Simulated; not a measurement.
**TiMo: one contact scaled**

An exercise on one series of results from a longer session: the logs are not shown, and one member is left open.

Method: DFT, PBE, PAW with the program's default frozen-core files, scalar-relativistic.

### Starting point

The structure is orthorhombic, space group Cmmm (No. 65). The conventional cell has a = 3.187 Å, b = 4.721 Å, c = 4.251 Å, α = 90.00°, β = 90.00°, γ = 90.00°. Around Ti (site symmetry mmm) lie 4 Mo at 2.66 Å and 4 Ti at 2.85 Å. Mo (site symmetry mmm) has 4 Ti at 2.66 Å and 4 Mo at 2.85 Å as nearest neighbours.

Coordinates:

```cif
data_structure
_symmetry_space_group_name_H-M 'P 1'
_symmetry_Int_Tables_number 1
_cell_length_a 2.8480
_cell_length_b 2.8480
_cell_length_c 4.2507
_cell_angle_alpha 90.000
_cell_angle_beta 90.000
_cell_angle_gamma 111.952
_cell_volume 31.98
loop_
_atom_site_label
_atom_site_type_symbol
_atom_site_fract_x
_atom_site_fract_y
_atom_site_fract_z
_atom_site_occupancy
Ti1 Ti 0.50000 0.50000 0.50000 1
Mo1 Mo 0.00000 0.00000 0.00000 1
```

Atoms are numbered in the order of the input: Ti1, Mo2.

The first run:

The input, input.yaml:

```yaml
crystal:
  lattice:
    - [1.593572, -2.3604228448, 0.0]
    - [1.593572, 2.3604228448, 0.0]
    - [0.0, 0.0, 4.2507215034]
  atoms:
    - { symbol: Ti, position: [0.5, 0.5, 0.5] }
    - { symbol: Mo, position: [0.0, 0.0, 0.0] }
kpoints:
  mp_grid: { grid: [11, 11, 7] }
scf:
  occupations: { method: fermi_dirac, width: 0.05 }
hamiltonian:
  xc: pbe
  pseudopotentials: { kind: paw }
output:
  forces: true
  stress: true
  eigenvalues: true
  efg: { contact_densities: true }
  populations: true
  write_density: true
  write_potential: true
  elf: true
  volumetric_format: npy
```

Command:

```bash
> dft run input.yaml --threads 1 --pin off --max-ram 2048MiB --backend cpu --events-out ev --progress --plain --runs-dir out
```

Steps of the session up to this table: Shortest bond scaled by 1, PAW; Shortest bond scaled by 1.1, PAW; Shortest bond scaled by 0.82, PAW; Shortest bond scaled by 0.76, PAW; Shortest bond scaled by 0.7, PAW; Shortest bond scaled by 0.7, PAW (partial_waves polarizable).

One table of the session follows, with a row left open; its other results are not shown here.

| method | length (Å) | F from the given length (eV/cell) | force along the bond (eV/Å) | pressure (GPa) | largest force (eV/Å) |
| --- | --- | --- | --- | --- | --- |
| PAW | 1.860 | 2.520 | 8.180 | 34.96 | 8.529 |
| PAW | 2.019 | 1.490 | 5.262 | 20.61 | 5.459 |
| PAW | 2.178 | 0.788 | 3.573 | 11.34 | 3.631 |
| PAW | 2.656 | ? | ? | ? | ? |
| PAW | 2.922 | 0.226 | -1.794 | 3.28 | 1.799 |
| PAW (partial_waves polarizable) | 1.860 | – | 8.175 | 34.95 | 8.525 |

Estimate the missing values for PAW, 2.656.

The run gave: F from the given length (eV/cell): 0.000; force along the bond (eV/Å): 0.000; pressure (GPa): -0.21; largest force (eV/Å): 0.000.

Limits of these values: Warnings in the runs' records: gradients without spin orbit.

Time and hardware: 6 timed runs behind this (inputs of 2 atoms) took 5.7 to 14 s of wall time each (median 13 s), on one thread of Arm Neoverse V2. The hosts were shared, so the times are rough. The program was a development build.
